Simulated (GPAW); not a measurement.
Crystal: Pd.

```xyz
1
Lattice="-1.5723 1.5723 1.5723 1.5723 -1.5723 1.5723 1.5723 1.5723 -1.5723" Properties=species:S:1:pos:R:3 pbc="T T T"
Pd    0.0000    0.0000    0.0000
```

This isn't the form of Pd at room conditions, which is fcc.

* Program: GPAW 26.7.0
* Task: relaxation of cell and atoms
* Functional: PBEsol
* Dispersion: D3(BJ)
* Potentials or basis: PAW data sets generated in the run's folder for this functional
* Cutoff: 600 eV
* Basis: pw
* k mesh: 12 × 12 × 12
* Occupations: fermi-dirac, width 0.05 eV
* Spin: no spin polarisation

At the start: pressure -15.8 GPa; volume 15.55 Å³/atom.

Task: How do energy, volume and symmetry change on relaxing?

Result: Over 4 steps the energy falls by 73.4 meV/atom and the volume is 14.21 Å³/atom (-8.6 %); space group Im-3m (No. 229, to 0.05 Å).

Step by step:
```csv
step,energy change (eV),largest force (eV/Å),pressure (GPa),volume (Å³)
1,0.0000,0.0000,-15.79,15.55
2,-0.0675,0.0000,-5.08,14.56
3,-0.0733,0.0000,0.94,14.15
4,-0.0734,0.0000,-0.04,14.21
```

Final structure:
```cif
data_structure
_symmetry_space_group_name_H-M 'P 1'
_symmetry_Int_Tables_number 1
_cell_length_a 2.6431
_cell_length_b 2.6431
_cell_length_c 2.6431
_cell_angle_alpha 109.471
_cell_angle_beta 109.471
_cell_angle_gamma 109.471
_cell_volume 14.21
loop_
_atom_site_label
_atom_site_type_symbol
_atom_site_fract_x
_atom_site_fract_y
_atom_site_fract_z
_atom_site_occupancy
Pd1 Pd 0.00000 0.00000 0.00000 1
```

Caveat: the real-space grid changes only in steps as the cell moves; pairwise dispersion overbinds metals, which lowers pressure and volume.

The PBEsol+D3(BJ) cell relaxation behind this took 24 s on one thread of Intel Xeon 6975P-C (Granite Rapids). The host was shared, so the time is rough.
